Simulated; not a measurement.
# Perturbing SiP2O7

Base: an entry of the Crystallography Open Database (COD), its atoms then relaxed with PBE in this cell.

```
CELL_PARAMETERS angstrom
4.71580 0.00000 0.00000
-2.35790 4.08400 0.00000
0.00000 0.00000 11.91700
ATOMIC_POSITIONS crystal
Si 0.00000 0.00000 0.01040
Si 0.00000 0.00000 0.51040
P 0.66667 0.33333 0.39118
P 0.33333 0.66667 0.89118
P 0.66667 0.33333 0.12962
P 0.33333 0.66667 0.62962
O 0.94501 0.27345 0.09717
O 0.67155 0.94501 0.59717
O 0.72655 0.67155 0.09717
O 0.05499 0.72655 0.59717
O 0.32845 0.05499 0.09717
O 0.27345 0.32845 0.59717
O 0.66667 0.33333 0.26040
O 0.33333 0.66667 0.76040
O 0.94502 0.27346 0.42363
O 0.67155 0.94502 0.92363
O 0.72654 0.67155 0.42363
O 0.05498 0.72654 0.92363
O 0.32845 0.05498 0.42363
O 0.27346 0.32845 0.92363
```

Atoms are numbered from 1 in the order listed; like atoms form one site, named after its first atom.

All values are calculated (DFT, PBE, plane waves and PAW, scalar-relativistic, 420 eV cutoff, Γ-centred 6×6×2 k-points, Fermi–Dirac smearing 0.02 eV), not measured.

Gradients in 10²¹ V/m²:

| site | atoms | V_zz base | η base | V_zz variant | η variant |
| --- | --- | --- | --- | --- | --- |
| Si | 1, 2 | 0.23 | 0.00 | 0.14 | 0.00 |
| P | 3, 4, 5, 6 | 4.11 | 0.00 | 4.16 | 0.00 |
| O7 | 7, 8, 9, 10, 11, … | 12.11 | 0.30 | 12.22 | 0.29 |
| O13 | 13, 14 | 15.91 | 0.00 | 16.16 | 0.00 |

**Question.** Which change was made?
A. volume scaled by 1.06, ions relaxed
B. z stretched by 1 %, ions relaxed
C. z compressed by 1 %, ions relaxed
D. volume scaled by 0.98, ions relaxed

**Answer.** B. The largest change of V_zz is on O13, from 15.91 to 16.16. The whole tensor moves most on O7, by 0.47 along its most changed direction. In per cent, |V_zz| changes by +1 on P, +1 to +2 on O (all sites that start above 0.5).

The database positions were far from equilibrium, so the relaxed structure may not be the compound's real one.
For the base: At this cell the PBE pressure is 5 GPa (principal stresses up to 8 GPa in size), so with PBE the cell would grow if it were relaxed.

Cost: 5 timed runs behind this (inputs of 20 atoms) took 19 to 50 s of wall time each (median 24 s), on 4 threads of Intel Xeon Platinum 8259CL (Skylake/Cascade Lake). Launch command: `dft run input.yaml --threads 4 --pin off --max-ram 8192MiB --backend cpu --events-out ev --progress --plain --runs-dir out`. The hosts were shared with other jobs. The program was a development build.
